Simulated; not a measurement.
Write the native input for the program that does the following.

```
Task                : single point
Functional          : PBEsol
Potentials or basis : all-electron LAPW, scalar-relativistic
Cutoff              : 266 eV (chosen from the basis error)
Basis error allowed : 0.001 eV/atom
k mesh              : 9 × 9 × 7
Occupations         : gaussian, width 0.05 eV
Spin                : collinear spin, ferromagnetic start
Starting moments    : [0.0, 4.0] μB
```

The system is MnPt.

```
CELL_PARAMETERS angstrom
2.83000 0.00000 0.00000
0.00000 2.83000 0.00000
0.00000 0.00000 3.66000
ATOMIC_POSITIONS crystal
Pt 0.50000 0.50000 0.50000
Mn 0.00000 0.00000 0.00000
```

These files were run (other wordings do the same):

input.yaml

```yaml
crystal:
  lattice:
    - [2.83, 0.0, 0.0]
    - [0.0, 2.83, 0.0]
    - [0.0, 0.0, 3.66]
  atoms:
    - { symbol: Pt, position: [0.5, 0.5, 0.5] }
    - { symbol: Mn, position: [0.0, 0.0, 0.0], spin: 4.0 }
kpoints:
  mp_grid: { grid: [9, 9, 7] }
scf:
  occupations: { method: gaussian, width: 0.05 }
hamiltonian:
  xc: pbesol
  pseudopotentials: { kind: all_electron, lapw: { basis_error: 0.001 } }
magnetization:
  spin_polarized: true
output:
  forces: true
  stress: true
  eigenvalues: true
```

Potentials or basis: all-electron LAPW, scalar-relativistic.

The run is started by

```bash
$ dft run input.yaml --threads 2 --pin off --max-ram 6144MiB --backend cpu --events-out ev --progress --plain --runs-dir out
```

Results of the run:

- Pressure: -4.2 GPa
- Band gap on the k mesh: none (metal or under the smearing width)
- Net moment: 4.13 μB per cell
- Absolute moment: 4.22 μB per cell
- Site moments: Pt +0.35; Mn +3.75 μB

It took 32 s on 2 threads of Arm Neoverse V1, on a shared host, peak memory 0.58 GiB.
